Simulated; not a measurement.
Debugging a calculation of Ni3Ge

Someone meant to compute Ni3Ge with PBE, plane waves and PAW and wrote this input.

```yaml
crystal:
  lattice:
    - [3.5303341067, 0.0, 0.0]
    - [0.0, 3.5303341067, 0.0]
    - [0.0, 0.0, 3.5303341067]
  atoms:
    - { symbol: Ni, position: [0.5, 0.0, 0.5] }
    - { symbol: Ni, position: [0.0, 0.5, 0.5] }
    - { symbol: Ni, position: [0.5, 0.5, 0.0] }
    - { symbol: Ge, position: [0.0, 0.0, 0.0] }
basis:
  ecutwfc: 420
kpoints:
  mp_grid: { grid: [12, 12, 12] }
hamiltonian:
  xc: pbe
scf:
  occupations: { method: gaussian, width: 0.1 }
  max_iter: 3
output:
  forces: true
  stress: true
  eigenvalues: true
```

Command:

```bash
dft run input.yaml --threads 1 --pin off --max-ram 2560MiB --backend cpu --events-out ev --progress --plain --runs-dir out
```

Output, shortened (HF is the Harris–Foulkes energy, dr2 the density residual in eV):

```text
Pseudopotential: Ni, paw, valence charge 18, recommended cutoff 420 eV (normal)
Pseudopotential: Ge, paw, valence charge 14, recommended cutoff 420 eV (normal)
Crystal: 4 atoms, lattice volume = 43.999 Å³
Basis set: ecut = 420 eV, 847 PW (Γ), exchange–correlation on 48×48×48 points (8 copies of the dense FFT grid, shifted against one another)
Bands: 41, of which v1, the nominal top of the filled ones, is band 34 counted from 1 (33 counted from 0)
Symmetry: 48 space group operations
Space group: Pm-3m (ITA 221), of the structure as read, at distance tolerance 3.5e-5 Å
k-points: 84 of 1728
Initial density: superposition of atomic densities, corrected by the library's trained network
SCF iter   1: HF=-21815.244719 eV  Δρ=4.26e-3  dr2=7.54e-3
SCF iter   2: HF=-21815.243936 eV  Δρ=2.25e-3  dr2=3.00e-3
SCF iter   3: HF=-21815.243307 eV  Δρ=8.08e-4  dr2=4.90e-4
Error: did not converge after 3 iterations: dr2 = 4.90e-4 (threshold 1.00e-7), under the density mixer `msr1`, which `scf.mixing.algorithm: auto` chose by the deck's other keys (type `scf.mixing.algorithm: msr1` to keep it); raise `scf.max_iter`, which need not help a stalled SCF …
```

Task: Why did this happen?

Result: The fault is too few SCF iterations allowed. The limit came before the density residual met its threshold. The cure is a higher or no limit.

The change to the input:

```diff
 scf:
-  max_iter: 3
```

Result of the mended run: a pressure of 8.44 GPa, no gap.

The mended run took 8.7 s on 1 thread of Intel(R) Xeon(R) Platinum 8259CL CPU @ 2.50GHz (Skylake/Cascade Lake) (shared host), peak memory 0.46 GiB.